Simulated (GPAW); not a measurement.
# FeAs2 (Lollingite) (Pnnm) in GPAW: single point with LDA

Aim: the single point of FeAs2 (Lollingite) with LDA.

All numbers are computed with GPAW 26.7.0; they aren't measurements. Logs are shortened: lines on timing, memory, paths and dates and some standing lists are left out, and cuts for length are marked. The log counts tension as positive stress, the text compression.

**1. The crystal as given**

Symmetry: Pnnm, No. 58, orthorhombic system. The conventional cell has a = 5.301 Å, b = 5.986 Å, c = 2.882 Å, α = 90.00°, β = 90.00°, γ = 90.00°. As (site symmetry m) is surrounded by 3 Fe at 2.36 to 2.39 Å and 1 As at 2.49 Å. Around Fe (site symmetry 2/m) lie 6 As at 2.36 to 2.39 Å.

**2. Single point, LDA, collinear spin, ferromagnetic start**

File run.py:

```python
from ase import Atoms
from ase.dft.bandgap import bandgap
from ase.io import write
from ase.units import GPa
from gpaw import GPAW, PW

atoms = Atoms(['As', 'As', 'As', 'As', 'Fe', 'Fe'],
              cell=[[5.3012, 0.0, 0.0],
                    [0.0, 5.9858, 0.0],
                    [0.0, 0.0, 2.8822]],
              scaled_positions=[[0.3237, 0.8624, 0.5],
                                [0.6763, 0.1376, 0.5],
                                [0.8237, 0.6376, 0.0],
                                [0.1763, 0.3624, 0.0],
                                [0.5, 0.5, 0.5],
                                [0.0, 0.0, 0.0]],
              pbc=True)
atoms.set_initial_magnetic_moments([0.0, 0.0, 0.0, 0.0, 4.0, 4.0])

calc = GPAW(mode=PW(450),
            xc='LDA',
            kpts={'size': (4, 4, 7), 'gamma': True},
            occupations={'name': 'fermi-dirac', 'width': 0.05},
            nbands=36,
            maxiter=120,
            txt='gpaw.txt')
atoms.calc = calc
energy = atoms.get_potential_energy()
forces = atoms.get_forces()
stress = atoms.get_stress()
calc.write('gs.gpw')
write('result.traj', atoms)
print(f'Energy: {energy:.6f} eV')
print('Forces (eV/A):')
print(forces.round(4))
print('Stress (GPa):', (stress / GPa).round(3))
print('Moments:', calc.get_magnetic_moments().round(3))
print('Fermi level:', round(calc.get_fermi_level(), 4), 'eV')
print(f'Gap: {bandgap(calc)[0]:.4f} eV, direct: {bandgap(calc, direct=True)[0]:.4f} eV')
```

Potentials or basis: the program's PAW data sets (release 1.2.1) made for this functional, pw.

On the command line:

```console
OMP_NUM_THREADS=1 python run.py
```

gpaw.txt:

```text
__  _  _
 | _ |_)|_||  |
 |__||  | ||/\| - 26.7.0

Input parameters:
  mode=PW(ecut=450.00000000000006),
  kpts=MonkhorstPack(size=(4, 4, 7), gamma=True),
  maxiter=120,
  nbands=36,
  occupations=Occupations(name='fermi-dirac', width=0.05),
  xc=XC(name='LDA')

Diagonalizing LCAO Hamiltonian
Converting LCAO to pw mode
     .------------.
    /|            |
   / |            |
  /  |   As       |
 *   .---Fe-------.
 |  /     As  As /
 | /            /
 |/  As        /
 Fe-----------*

Atoms  # Å, Bohr magnetons
|   | symbol |        x |        y |        z |    initial magnetic moments |
|---|--------|----------|----------|----------|-----------------------------|
| 0 |     As | 1.715998 | 5.162154 | 1.441100 | ( 0.0000,  0.0000,  0.0000) |
| 1 |     As | 3.585202 | 0.823646 | 1.441100 | ( 0.0000,  0.0000,  0.0000) |
| 2 |     As | 4.366598 | 3.816546 | 0.000000 | ( 0.0000,  0.0000,  0.0000) |
| 3 |     As | 0.934602 | 2.169254 | 0.000000 | ( 0.0000,  0.0000,  0.0000) |
| 4 |     Fe | 2.650600 | 2.992900 | 1.441100 | ( 0.0000,  0.0000,  4.0000) |
| 5 |     Fe | 0.000000 | 0.000000 | 0.000000 | ( 0.0000,  0.0000,  4.0000) |

Unit cell  # Å
| periodic |        x |        y |        z |  lengths |    angles |
|----------|----------|----------|----------|----------|-----------|
|      yes | 5.301200 | 0.000000 | 0.000000 | 5.301200 | 90.000000 |
|      yes | 0.000000 | 5.985800 | 0.000000 | 5.985800 | 90.000000 |
|      yes | 0.000000 | 0.000000 | 2.882200 | 2.882200 | 90.000000 |

Number of symmetries: 4
Symmetry operations  # r_c * U_cc + t_c -> r_c
|   | kind |            matrix            |
|---|------|------------------------------|
| 0 |  E   |  1, 0, 0,  0, 1, 0,  0, 0, 1 |
| 1 |  σ   |  1, 0, 0,  0, 1, 0,  0, 0,-1 |
| 2 |  C2  | -1, 0, 0,  0,-1, 0,  0, 0, 1 |
| 3 |  i   | -1, 0, 0,  0,-1, 0,  0, 0,-1 |

BZ-sampling:
  Number of BZ points: 112
  Number of IBZ points: 40

  Monkhorst-Pack size: [4, 4, 7]
  Monkhorst-Pack shift: [0.125, 0.125, 0.0]

K-points  # in reciprocal-cell coordinates
|     |                                coordinates |     weight |
|-----|--------------------------------------------|------------|
|   0 | (  0.00000000,   0.00000000,   0.00000000) | 0.00892857 |
|   1 | (  0.00000000,   0.00000000,   0.14285714) | 0.01785714 |
|   2 | (  0.00000000,   0.00000000,   0.28571429) | 0.01785714 |
|   3 | (  0.00000000,   0.00000000,   0.42857143) | 0.01785714 |
|   4 | (  0.00000000,   0.25000000,   0.00000000) | 0.01785714 |
|   5 | (  0.00000000,   0.25000000,   0.14285714) | 0.03571429 |
|   6 | (  0.00000000,   0.25000000,   0.28571429) | 0.03571429 |
|   7 | (  0.00000000,   0.25000000,   0.42857143) | 0.03571429 |
|   8 | (  0.00000000,   0.50000000,   0.00000000) | 0.00892857 |
|   9 | (  0.00000000,   0.50000000,   0.14285714) | 0.01785714 |
| ... |                                            |            |
|  39 | (  0.50000000,   0.50000000,   0.42857143) | 0.01785714 |

Plane wave coefficients: 2012
Cutoff: 450.00000000000006 eV

Spin-components: 2 (collinear spins)
Bands:           36
Projectors:      32
Spin-degeneracy: 1
Datatype:        complex128

Parallelization:
  kpt:    1
  domain: 1
  band:   1

Density:
  Valence electrons: 36.0
  Components: 2
  Grid points: [27 30 15]
  Charge: 0.0  # |e|

Potential:
  Grid points: [27 30 15]

species:
  As:
    name:    Arsenic
    Z:       33.0
    valence: 5
    core:    28
    charge:  0.0  # [|e|]
    compensation charges:
      type: gauss
      rc: 0.33  # [Å]
      lmax: 2
    cutoffs:
      filter: 1.87  # [Å]
      core: 2.96  # [Å]
    projectors
    | kind |    occ | energy [eV] | rcut [Å] |
    |------|--------|-------------|----------|
    |   4s |  2.000 |     -14.691 |    1.058 |
    |   4p |  3.000 |      -5.342 |    1.058 |
    |    s |        |      12.520 |    1.058 |
    |    p |        |      21.869 |    1.058 |
    |    d |        |       0.000 |    1.058 |

    Using partial waves for As as LCAO basis

  Fe:
    name:    Iron
    Z:       26.0
    valence: 8
    core:    18
    charge:  0.0  # [|e|]
    compensation charges:
      type: gauss
      rc: 0.33  # [Å]
      lmax: 2
    cutoffs:
      filter: 2.06  # [Å]
      core: 2.67  # [Å]
    projectors
    | kind |    occ | energy [eV] | rcut [Å] |
    |------|--------|-------------|----------|
    |   4s |  2.000 |      -5.481 |    1.164 |
    |   4p |  0.000 |      -1.431 |    1.058 |
    |   3d |  6.000 |      -7.753 |    1.058 |
    |    s |        |      21.730 |    1.164 |
    |    p |        |      25.780 |    1.058 |
    |    d |        |      19.459 |    1.058 |

    Using partial waves for Fe as LCAO basis

Reference energy: -314795.510037  # eV

eigensolver:
  PPCG
  Converge bands: occupied
  niter=2

density mixing:
  MSR1-Mixer
  Pratt-step length: 0.05
  Maximum mixing coefficient: 0.75
  Old densities: 10
  SVD Regularization: 0.005
  Good broyden scale: 1.0
  Trust region scale: 1.0
  Backstep threshold: 4.0
  History deletion threshold: 6.0
  Fourier metric: weight=20.0, sigma=0.015

occupation numbers:
  Fermi-Dirac:
    width: 0.0500  # eV

poisson solver:
  ecut: 3600.0000000000005  # eV

xc functional:
  name: None

convergence criteria:
- Maximum [total energy] change in last 3 cyles: 0.0005 eV / valence electron
- Maximum integral of absolute [dens]ity change: 0.0001 electrons / valence electron
- Maximum integral of absolute [eigenst]ate change: 4e-08 eV^2 / valence electron
maximum number of iterations: 120

SCF iterations
|iter     | |      energy | eigst |  dens |  magmom |
|---------|-|-------------|-------|-------|---------|
|iter:   1| |  -43.133624 | +0.52 |       |  +8.0090|
|iter:   2| |  -42.309599 | -1.39 | -0.54 |  +7.7294|
|iter:   3| |  -42.510570 | -2.35 | -0.63 |  +6.2762|
|iter:   4| |  -43.100558 | -2.06 | -0.78 |  +4.0670|
|iter:   5| |  -44.230851 | -1.81 | -1.16 |  +1.7620|
|iter:   6| |  -45.284897 | -1.50 | -1.02 |  +1.6683|
|iter:   7| |  -43.975469 | -1.62 | -0.88 |  +0.3697|
|iter:   8| |  -44.043962 | -1.91 | -1.19 |  -0.4147|
|iter:   9| |  -43.994826 | -2.18 | -1.39 |  -0.7533|
|iter:  10| |  -44.018022 | -2.69 | -1.59 |  -0.0373|
|iter:  11| |  -44.019224 | -3.97 | -2.13 |  -0.0204|
|iter:  12| |  -44.019469c| -4.40 | -2.52 |  -0.0184|
|iter:  13| |  -44.019452c| -5.07 | -2.81 |  +0.0068|
|iter:  14| |  -44.019454c| -5.44 | -3.23 |  -0.0022|
|iter:  15| |  -44.019516c| -5.63 | -3.21 |  +0.0058|
|iter:  16| |  -44.019510c| -6.88 | -3.58 |  +0.0010|
|iter:  17| |  -44.019506c| -7.87c| -4.18c|  -0.0001|

Converged in 17 steps
Energy contributions relative to reference atoms: (reference = -314795.510037)

Energy contributions:
  Kinetic:          48.388950
  Coulomb:         -42.656294
  Zero:              0.223950
  External:          0.000000
  Xc:              -49.973810
  Entropy:          -0.004606
  Spinorbit:         0.000000
  ----------------------------
  Free energy:     -44.021809
  Extrapolated:    -44.019506

dipole moment: (-13.021099, -14.702651, -26.250443)  # |e|*Ang

Total magnetic moment: (0.000000, 0.000000, -0.000120)

Local magnetic moments
|        x |        y |         z |
|----------|----------|-----------|
| 0.000000 | 0.000000 | -0.000010 |  # As   0
| 0.000000 | 0.000000 | -0.000010 |  # As   1
| 0.000000 | 0.000000 |  0.000010 |  # As   2
| 0.000000 | 0.000000 |  0.000010 |  # As   3
| 0.000000 | 0.000000 | -0.000043 |  # Fe   4
| 0.000000 | 0.000000 | -0.000143 |  # Fe   5

Fermi level: 8.776
Eigenvalues  # (at kpt = [0.000, 0.000, 0.000])
| band index |      eig [eV] | occ [0-1] |      eig [eV] | occ [0-1] |
|------------|---------------|-----------|---------------|-----------|
|          0 |        -5.749 |     1.000 |        -5.749 |     1.000 |
|        ... |               |           |               |           |
|         10 |         6.985 |     1.000 |         6.985 |     1.000 |
|         11 |         7.372 |     1.000 |         7.372 |     1.000 |
|         12 |         7.539 |     1.000 |         7.539 |     1.000 |
|         13 |         7.557 |     1.000 |         7.556 |     1.000 |
|         14 |         8.072 |     1.000 |         8.072 |     1.000 |
|         15 |         8.424 |     0.999 |         8.424 |     0.999 |
|         16 |         8.474 |     0.998 |         8.474 |     0.998 |
|         17 |         8.558 |     0.987 |         8.558 |     0.987 |
|         18 |        10.239 |     0.000 |        10.239 |     0.000 |
|         19 |        11.103 |     0.000 |        11.103 |     0.000 |
|         20 |        12.840 |     0.000 |        12.840 |     0.000 |
|         21 |        13.345 |     0.000 |        13.345 |     0.000 |
|         22 |        13.373 |     0.000 |        13.373 |     0.000 |
|         23 |        13.557 |     0.000 |        13.556 |     0.000 |
|         24 |        15.016 |     0.000 |        15.016 |     0.000 |
|         25 |        15.029 |     0.000 |        15.029 |     0.000 |
|        ... |               |           |               |           |
|         35 |        20.395 |     0.000 |        21.190 |     0.000 |

Gap: 0.239 eV
Transition (v -> c):
  (s=1, k=9, n=17, [0.00, 0.50, 0.14]) -> (s=1, k=2, n=18, [0.00, 0.00, 0.29])
Direct/indirect transitions are different
Direct gap: 0.407 eV
Transition at: (s=1, k=6, n=17, [0.00, 0.25, 0.29])

Forces  # eV/Ang
|        x |        y |       z |
|----------|----------|---------|
| -0.36610 | -0.16796 | 0.00000 |  # As   0
|  0.36610 |  0.16796 | 0.00000 |  # As   1
| -0.36551 |  0.16805 | 0.00000 |  # As   2
|  0.36551 | -0.16805 | 0.00000 |  # As   3
|  0.00000 |  0.00000 | 0.00000 |  # Fe   4
|  0.00000 |  0.00000 | 0.00000 |  # Fe   5

Stress tensor  # eV/Ang^3
|        x |        y |        z |
|----------|----------|----------|
| 0.062896 | 0.000001 | 0.000000 |
| 0.000001 | 0.062526 | 0.000000 |
| 0.000000 | 0.000000 | 0.055326 |

# Writing to gs.gpw (mode='')
```

Wall time 2.2 min (1 thread of Intel Xeon Platinum 8488C (Sapphire Rapids), shared host); peak memory 0.27 GiB.

Results:

```
Free energy            : -44.0218 eV
Pressure               : -9.7 GPa
Largest force          : 0.403 eV/Å
Band gap on the k mesh : 0.24 eV, indirect (least direct gap 0.41 eV)
Net moment             : 0.00 μB per cell
```

Forces on the atoms (eV/Å):
```
As  -0.366 -0.168  0.000
As   0.366  0.168  0.000
As  -0.366  0.168  0.000
As   0.366 -0.168  0.000
Fe   0.000  0.000  0.000
Fe   0.000  0.000  0.000
```

Stress tensor (GPa, compression positive):
```
-10.08   0.00   0.00
  0.00 -10.02   0.00
  0.00   0.00  -8.86
```

Levels at points of the mesh, in eV from the valence-band top:
Spin up:
```tsv
k point	band 14	band 15	band 16	band 17	band 18	band 19	band 20	band 21	band 22	band 23
(0.00, 0.00, 0.00)	-1.06	-0.55	-0.20	-0.15	-0.06	1.62	2.48	4.22	4.72	4.75
(0.00, 0.50, 0.00)	-1.05	-0.23	-0.23	-0.19	-0.19	2.41	2.41	2.93	2.93	3.58
(0.50, 0.00, 0.00)	-1.14	-0.59	-0.59	-0.15	-0.15	3.17	3.17	3.61	3.61	4.20
(0.50, 0.50, 0.00)	-1.18	-1.04	-1.04	-0.11	-0.11	1.34	1.34	4.34	4.34	4.85
```
Spin down:
| k point | band 14 | band 15 | band 16 | band 17 | band 18 | band 19 | band 20 | band 21 | band 22 | band 23 |
| --- | --- | --- | --- | --- | --- | --- | --- | --- | --- | --- |
| (0.00, 0.00, 0.00) | -1.06 | -0.55 | -0.20 | -0.15 | -0.06 | 1.62 | 2.48 | 4.22 | 4.72 | 4.75 |
| (0.00, 0.50, 0.00) | -1.05 | -0.23 | -0.23 | -0.19 | -0.19 | 2.41 | 2.41 | 2.93 | 2.93 | 3.58 |
| (0.50, 0.00, 0.00) | -1.14 | -0.59 | -0.59 | -0.15 | -0.15 | 3.17 | 3.17 | 3.61 | 3.61 | 4.20 |
| (0.50, 0.50, 0.00) | -1.18 | -1.04 | -1.04 | -0.11 | -0.11 | 1.34 | 1.34 | 4.34 | 4.34 | 4.85 |

Caveat: the cutoff is short for stress and forces, so pressures can be off by a GPa or more; the starting moments collapsed, and a magnetic state may lie lower; an odd mesh through Γ misses points on the zone boundary, where band edges often lie.
